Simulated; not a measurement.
## Calculated with an electronic-structure code: NaCuO2, single run

Input:

```yaml
crystal:
  lattice:
    - [3.16853011, 1.37064171, 0.0]
    - [6.33706021, -2.74128342, 0.0]
    - [3.11486984, 0.0, -5.2320957]
  atoms:
    - { symbol: Na, position: [0.5, 0.25, 0.5] }
    - { symbol: Na, position: [0.5, 0.75, 0.5] }
    - { symbol: O, position: [0.3334, 0.1667, 0.2227] }
    - { symbol: O, position: [0.3334, 0.6667, 0.2227] }
    - { symbol: O, position: [0.6666, 0.3333, 0.7773] }
    - { symbol: O, position: [0.6666, 0.8333, 0.7773] }
    - { symbol: Cu, position: [0.0, 0.0, 0.0] }
    - { symbol: Cu, position: [0.0, 0.5, 0.0] }
kpoints:
  mp_grid: { grid: [7, 4, 4], shift: [0, 0, 0] }
magnetization:
  noncollinear: true
  spin_orbit: true
scf:
  occupations: { method: fermi_dirac }
hamiltonian:
  pseudopotentials: { kind: paw_fr }
  xc: r2scan
  hubbard:
    projectors: all-electron-ortho-atomic
    sites: [{ species: Cu, l: d, u: 2.87, j: 0.91 }]
basis:
  ecutwfc: 500
  ecutrho_ratio: 4
output:
  forces: true
  stress: true
  eigenvalues: true
  write_density: true
  write_potential: true
  elf: true
  volumetric_format: npy
```

Run with:

```bash
dft run input.yaml --threads 1 --pin off --max-ram 2560MiB --backend cpu --events-out ev --progress --plain --runs-dir out
```

Origin of the cell: a database entry, scaled a little.

The smearing width isn't typed, so it takes its default of 0.1 eV.

Output (shortened):

```
SCF iter   1: F=—  HF=-18508.574804 eV  Δρ=9.23e-2  dr2=5.55e0  dr2_τ=4.08e-2  dr2_m=0.00e0 (ungated)  |M|=0.00e0 ∫|m|=0.00e0 μB  defer=202
SCF iter   2: F=—  HF=-18508.264906 eV  Δρ=6.10e-2  dr2=2.58e0  dr2_τ=2.70e-2  dr2_m=0.00e0 (ungated)  |M|=0.00e0 ∫|m|=0.00e0 μB  defer=336
SCF iter   3: F=—  HF=-18508.145362 eV  Δρ=4.34e-2  dr2=1.39e0  dr2_τ=4.25e-3  dr2_m=0.00e0 (ungated)  |M|=0.00e0 ∫|m|=0.00e0 μB  defer=338
SCF iter   4: F=—  HF=-18507.936115 eV  Δρ=1.27e-2  dr2=8.81e-2  dr2_τ=1.70e-3  dr2_m=0.00e0 (ungated)  |M|=0.00e0 ∫|m|=0.00e0 μB  defer=368
SCF iter   5: F=—  HF=-18507.919435 eV  Δρ=5.48e-3  dr2=1.98e-2  dr2_τ=1.00e-4  dr2_m=0.00e0 (ungated)  |M|=0.00e0 ∫|m|=0.00e0 μB  defer=368
SCF iter   6: F=—  HF=-18507.921100 eV  Δρ=3.02e-3  dr2=6.15e-3  dr2_τ=7.98e-5  dr2_m=0.00e0 (ungated)  |M|=0.00e0 ∫|m|=0.00e0 μB  defer=368
SCF iter   7: F=—  HF=-18507.920342 eV  Δρ=3.83e-4  dr2=1.14e-4  dr2_τ=3.15e-6  dr2_m=0.00e0 (ungated)  |M|=0.00e0 ∫|m|=0.00e0 μB  defer=368
SCF iter   8: F=—  HF=-18507.920394 eV  Δρ=3.32e-4  dr2=5.76e-5  dr2_τ=3.95e-7  dr2_m=0.00e0 (ungated)  |M|=0.00e0 ∫|m|=0.00e0 μB  defer=368
SCF iter   9: F=—  HF=-18507.920296 eV  Δρ=3.89e-5  dr2=1.06e-6  dr2_τ=5.63e-9  dr2_m=0.00e0 (ungated)  |M|=0.00e0 ∫|m|=0.00e0 μB  defer=368
SCF iter  10: F=—  HF=-18507.920296 eV  Δρ=1.23e-5  dr2=1.15e-7  dr2_τ=9.57e-10  dr2_m=0.00e0 (ungated)  |M|=0.00e0 ∫|m|=0.00e0 μB  defer=368
SCF iter  11: F=-18507.920296 eV  HF=-18507.920296 eV  Δρ=2.60e-6  dr2=4.40e-9  dr2_τ=7.35e-11  dr2_m=0.00e0 (ungated)  |M|=0.00e0 ∫|m|=0.00e0 μB
SCF 1 converged in 11 iterations: F = -18507.920296 eV  dr2 = 4.40e-9
SCF converged after 11 iterations
Magnetization: |M| = 0.0000 μB,  M = (+0.0000, +0.0000, +0.0000) μB
Absolute magnetization: 0.0000 μB (∫|m|)
  site 0: m = (+0.0000, +0.0000, +0.0000) μB, |m| = 0.0000 μB  (R = 0.97 Å)
  site 1: m = (+0.0000, +0.0000, +0.0000) μB, |m| = 0.0000 μB  (R = 0.97 Å)
  site 2: m = (+0.0000, +0.0000, +0.0000) μB, |m| = 0.0000 μB  (R = 0.76 Å)
  site 3: m = (+0.0000, +0.0000, +0.0000) μB, |m| = 0.0000 μB  (R = 0.76 Å)
  site 4: m = (+0.0000, +0.0000, +0.0000) μB, |m| = 0.0000 μB  (R = 0.76 Å)
  site 5: m = (+0.0000, +0.0000, +0.0000) μB, |m| = 0.0000 μB  (R = 0.76 Å)
  site 6: m = (+0.0000, +0.0000, +0.0000) μB, |m| = 0.0000 μB  (R = 0.76 Å)
  site 7: m = (+0.0000, +0.0000, +0.0000) μB, |m| = 0.0000 μB  (R = 0.76 Å)
Free energy (F): -18507.920296 eV
Harris-Foulkes:  -18507.920296 eV  (|F-HF|=2.91e-10)
Internal energy: -18507.916419 eV  (E = F + TS)
E sigma→0 (E₀):  -18507.918357 eV
Entropy (-TS):   -0.003877 eV (-0.485 meV/atom)
Fermi energy:    6.868242 eV
--- Per-component energies (eV) ---
  E_band       = -1558.355956
  E_kinetic    = 1537.207767
  E_local      = -14583.206608  (includes V_loc(G=0)·N_el)
  E_nonlocal   = 1190.159334
  E_hartree    = 6114.076718
  E_xc         = -535.267292
  E_vxc        = -783.369351  (∫ρ·V_xc dr)
  E_hubbard    = 1.310780  (on-site DFT+U / exact-exchange correction)
  E_vhub       = -15.375991  (the Hubbard potential's part of the band-sum identity)
  E_paw        = -4502.057627  (= ΣΔE_a)
  E_vpaw       = -1187.004181  (= ΣTr[D̂ρ^β])
  E_aug_tail   = 0.004087  (compensation charges beyond the density's cutoff)
  E_vtau       = 55.079655  (kinetic-family band-sum trace: ∫τ·v_τ [+ j·A + Jᵃ·Aᵃ] dr)
  E_ewald      = -7729.359125
  E_core_change = -0.784451  (= ΣΔE_core)
  E_smearing   = -0.003877  (= −TS)
  Σ components = -18507.920296   (vs F -18507.920296, Δ=0.00e0)
[… 11 lines left out …]
  atom   5  O     -0.048465    -0.000105     0.071475
  atom   6  O     -0.048465    -0.000105     0.071475
  atom   7  Cu     0.000000     0.000000     0.000000
  atom   8  Cu     0.000000     0.000000     0.000000
  max |Σ_I F_I| component: 1.39e-17 eV/Å
--- Stress (GPa, compression-positive) ---
       -0.279747      -0.000657      -0.217185
       -0.000657      -0.468894      -0.000810
       -0.217201      -0.000810      -0.964633
  P = ⅓ Tr σ = -0.5711 GPa (-5.711 kbar)
Occupation matrices written to <dir>
```

Time: 3.6 min on 1 thread of Intel(R) Xeon(R) 6975P-C (Granite Rapids) (shared host), peak memory 2.1 GiB, from the program's own first density.
